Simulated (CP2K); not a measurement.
Crystal: GaAs.

```
As Ga
1.0
     3.99359    0.00000    0.00000
    -1.99680    3.45855    0.00000
     0.00000    0.00000    6.58611
As Ga
2 2
Cartesian
  1.9968 1.1529 5.7564
  0.0000 2.3057 2.4633
  1.9968 1.1529 3.2929
  0.0000 2.3057 6.5860
```

Measurements of this composition are mostly on another form, of space group No. 216.

Program: CP2K 2026.2. Alike in all runs: task band structure; cell as given; k mesh 8 × 8 × 4.

Question: Order these runs on this cell by their pressure, lowest first.
A. level LDA; potentials or basis GTH_POTENTIALS As GTH-PADE-q5, Ga GTH-PADE-q13; TZVP-MOLOPT-PBE-GTH basis; spin off; smearing fermi-dirac 0.1 eV; EPS_DEFAULT 1.0E-9; k points reduced by the point group yes; NGRIDS 5; points a segment of the path (NPOINTS) 6; bands added on the path 2
B. level PBE; potentials or basis GTH_SOC_POTENTIALS As GTH-PBE-q5, Ga GTH-PBE-q13; TZVP-MOLOPT-PBE-GTH basis; spin SOC, no magnetisation; smearing fermi-dirac 0.05 eV; EPS_DEFAULT 1.0E-10; NGRIDS 4; points a segment of the path (NPOINTS) 8; bands added on the path 2
C. level PBEsol; potentials or basis POTENTIAL_UZH As GTH-PBE-q5, Ga GTH-PBE-q13; TZVP-MOLOPT-PBE-GTH basis; spin off; smearing fermi-dirac 0.0259 eV; EPS_DEFAULT 1.0E-9; k points reduced by the point group yes; NGRIDS 5; points a segment of the path (NPOINTS) 10; bands added on the path 4

Answer: A (-2.1 GPa), C (1.3 GPa), B (3.4 GPa).

Caveats: the basis of atomic orbitals isn't converged, which shifts pressures, moduli and gaps; the potentials were made for another functional, which shifts forces and pressure (some runs).

Wall times with 4 atoms in the input: LDA band structure, 25 s; PBEsol band structure, 27 s; PBE band structure with spin-orbit coupling, 49 s. They ran on 2 threads of AMD EPYC 9R45 (Zen 5). Launch command: `OMP_NUM_THREADS=2 cp2k.psmp -i gaas_bands.inp -o gaas_bands.out`. The times give a sense of scale, and aren't a controlled comparison. The hosts were shared, so the times are rough.
